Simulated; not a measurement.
TaRu: moving Ru off its site

TaRu, Pm-3m, a = 3.187 Å (as given, not relaxed at this level: -7.6 GPa). The structure is a COD entry; whether it is the stable form wasn't checked. The program: r2SCAN, PAW, 500 eV, Γ-centred 16×16×16 mesh on 2 atoms, Gaussian smearing 0.15 eV; no spin polarisation.

```xyz
2
Lattice="3.1870 0.0000 0.0000 0.0000 3.1870 0.0000 0.0000 0.0000 3.1870" Properties=species:S:1:pos:R:3 pbc="T T T"
Ta    1.5935    1.5935    1.5935
Ru    0.0000    0.0000    0.0000
```

Atom 2 (Ru) moves by x along the unit vector (0.707, 0.707, 0.000), with its periodic images; all else is held. y is the free energy of the cell over the start, F the force along the path summed over the moved atoms. Symmetry makes y even in x.

```tsv
x (Å)	y (meV)	F (eV/Å)
-0.3000	?	?
-0.1500	45.7	0.65
0.0000	0.0	0.00
0.0375	2.7	-0.14
0.0750	10.9	-0.29
0.1125	25.0	-0.46
0.1875	74.0	-0.87
0.2250	111.2	-1.12
0.2625	158.6	-1.41
```

Problem. Fit y = c2 x² + c4 x⁴ to the energies of the other rows, give the force constant, and predict energy and force of the missing row.

Solution. Least squares on the rows shown. y = 1901.3 x² + 5814.1 x⁴. The force constant is 2 c2 = 3.80 eV/Å², for the cell as given, at -7.6 GPa (for all images moving together, not for a lone atom). With two atoms in a cubic cell this is the optical mode at Γ (in a metal it hangs on mesh and smearing): ω = 521.5 √(2 c2/μ) = 126 cm⁻¹ for μ = 64.85 u. The force −dy/dx at the missing row is 1.77 eV/Å (computed 1.73). At x = -0.3000 the fit asked for gives 218.2 meV. The run gave 217.5 meV, so the fit is 0.7 meV too high, a small miss on the scale of the series.

Spin–orbit coupling is left out, which can shift energies with elements as heavy as these.

Time and hardware: 9 of the runs behind this (r2SCAN single point; inputs of 2 atoms) needed 6.6 to 56 s of wall time each (median 40 s), on one thread of Intel Xeon Platinum 8488C (Sapphire Rapids). Launch command: `dft run input.yaml --threads 1 --pin off --max-ram 2560MiB --backend cpu --events-out ev --progress --plain --runs-dir out`. The hosts were shared with other jobs. The program was a development build.
